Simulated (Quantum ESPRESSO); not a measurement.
# HfTe2 in Quantum ESPRESSO: convergence with smearing width

Input of the first run (smearing width 0.5 eV); the others differ in this setting and in those tied to it:

pw.in

```
&CONTROL
  calculation = 'scf'
  prefix = 'pwscf'
  outdir = './tmp'
  pseudo_dir = './pseudo'
  tprnfor = .true.
  tstress = .true.
  disk_io = 'nowf'
/
&SYSTEM
  ibrav = 0
  nat = 3
  ntyp = 2
  ecutwfc = 60
  ecutrho = 440
  nbnd = 19
  occupations = 'smearing'
  smearing = 'gaussian'
  degauss = 0.03674932
/
&ELECTRONS
  conv_thr = 6d-10
  electron_maxstep = 120
  mixing_beta = 0.5
/
ATOMIC_SPECIES
Hf   178.4900 Hf-sp.oncvpsp.upf
Te   127.6000 Te_pbe_v1.uspp.F.UPF
CELL_PARAMETERS angstrom
   3.9924001523    0.0000000000    0.0000000000
  -1.9962000762    3.4575199540    0.0000000000
   0.0000000000    0.0000000000    7.0323627100
ATOMIC_POSITIONS crystal
Hf    -0.0493980000   -0.0413730000    0.0014700000
Te     0.6841080000    0.3128090000    0.7626390000
Te     0.3396220000    0.6754460000    0.2252080000
K_POINTS automatic
7 7 3 0 0 0
```

Potentials or basis: SSSP 1.3 efficiency PBE.

The run is started by

```sh
$ OMP_NUM_THREADS=1 pw.x -in pw.in > pw.out
```

The cell isn't the ideal one: atoms moved at random, drawn with an rms of 0.15 Å.

The cell comes from a database or a generator and needn't be the stable form of this composition.

Hardware: 1 thread of Arm Neoverse V2, on a shared host.

```tsv
smearing width	energy less the tightest run, at zero smearing (meV/atom)	pressure (GPa)	largest force (eV/Å)	SCF cycles	CPU time (s)	peak memory (GiB)
0.5 eV	3.66	6.15	2.230	11	120	0.4
0.3 eV	1.22	6.22	2.206	11	120	0.4
0.2 eV	0.45	6.26	2.195	11	120	0.4
0.136 eV	0.12	6.28	2.192	11	120	0.39
0.1 eV	0.03	6.28	2.192	11	120	0.4
0.05 eV	0.00	6.29	2.192	11	130	0.4
0.025 eV	0.00	6.29	2.192	11	120	0.4
0.01 eV	0.00	6.29	2.192	11	130	0.4
```

Against the tightest run, the energy stays within 1 meV/atom from 0.2 eV on; the pressure stays within 0.1 GPa from 0.3 eV on; the largest force stays within 0.005 eV/Å from 0.2 eV on. The tightest run that finished is the yardstick and may itself not be fully converged.

The version of Quantum ESPRESSO was 7.5.
